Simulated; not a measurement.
## Relaxation of LaAlGe, step by step

Method: PBE, scalar-relativistic; no spin polarisation; PAW, 420 eV, 10×10×10 k-mesh, Gaussian smearing of 0.05 eV. The datasets are the program's generated set soft_2.

The chain of runs began from a cell as deposited in COD, expanded in volume.

```yaml
crystal:
  lattice:
    - [-2.1752027107, 2.1752027107, 7.4386314102]
    - [2.1752027107, -2.1752027107, 7.4386314102]
    - [2.1752027107, 2.1752027107, -7.4386314102]
  atoms:
    - { symbol: La, position: [0.75, 0.75, 0.0] }
    - { symbol: La, position: [0.5, 0.0, 0.5] }
    - { symbol: Al, position: [0.3323, 0.3323, 0.0] }
    - { symbol: Al, position: [0.0823, 0.5823, 0.5] }
    - { symbol: Ge, position: [0.166, 0.166, 0.0] }
    - { symbol: Ge, position: [0.916, 0.416, 0.5] }
basis:
  ecutwfc: 420
  ecutrho_ratio: 4
kpoints:
  mp_grid: { grid: [10, 10, 10] }
hamiltonian:
  xc: pbe
scf:
  occupations: { method: gaussian, width: 0.05 }
output:
  forces: true
  stress: true
  eigenvalues: true
relax:
  f_tol: 0.01
  max_steps: 60
  cell: { stress_tol: 0.04 }
```

Launched as:
```sh
dft run input.yaml --threads 4 --pin off --max-ram 7168MiB --backend cpu --events-out ev --progress --plain --runs-dir out
```

Positions (Å) and forces (eV/Å) at the first step:

```xyz
6
Lattice="-2.175 2.175 7.439 2.175 -2.175 7.439 2.175 2.175 -7.439" Properties=species:S:1:pos:R:3:forces:R:3 pbc="T T T"
La    0.000    0.000   11.158    0.000    0.000   -0.080
La    0.000    2.175    0.000    0.000    0.000   -0.080
Al    0.000    0.000    4.944    0.000    0.000    0.070
Al    2.175    0.000    1.224    0.000    0.000    0.070
Ge    0.000    0.000    2.470    0.000    0.000    0.009
Ge    0.000    2.175    6.189    0.000    0.000    0.009
```

Question: Where does the relaxation end?

Answer: After 3 further evaluations the energy is 0.8 meV/atom lower and the largest force component 0.003 eV/Å; space group I4_1md.
```xyz
6
Lattice="-2.187 2.187 7.426 2.187 -2.187 7.426 2.187 2.187 -7.426" Properties=species:S:1:pos:R:3 pbc="T T T"
La    0.000    0.000   11.130
La    0.000    2.187   -0.009
Al    0.000    0.000    4.944
Al    2.187    0.000    1.231
Ge    0.000    0.000    2.466
Ge    0.000    2.187    6.179
```

The course:

```
step  E − E(end) (meV/atom)  largest force component (eV/Å)  P (GPa)  a (Å)  b (Å)  c (Å)  accepted
   1                   0.83                           0.080     0.60  8.050  8.050  8.050       yes
   2                   0.39                           0.085    -0.16  8.037  8.037  8.037       yes
   3                   0.04                           0.003     0.00  8.044  8.044  8.044       yes
   4                   0.00                           0.003     0.00  8.044  8.044  8.044       yes
```

Late in the path the plane-wave basis is renewed for the changed cell, which shifts energy and pressure at the same geometry (Pulay error), so rows before the renewal hold an offset.

Step 2 in full:

```xyz
6
Lattice="-2.192 2.192 7.415 2.192 -2.192 7.415 2.192 2.192 -7.415" Properties=species:S:1:pos:R:3:forces:R:3 pbc="T T T"
La    0.000    0.000   11.103    0.000    0.000    0.085
La    0.000    2.192   -0.019    0.000    0.000    0.085
Al    0.000    0.000    4.943    0.000    0.000   -0.049
Al    2.192    0.000    1.236    0.000    0.000   -0.049
Ge    0.000    0.000    2.466    0.000    0.000   -0.036
Ge    0.000    2.192    6.173    0.000    0.000   -0.036
```

Run time: 53 s on 4 threads of Arm Neoverse V2, on a shared host, peak memory 0.72 GiB.

Spin–orbit coupling, which matters for such heavy elements, is left out.
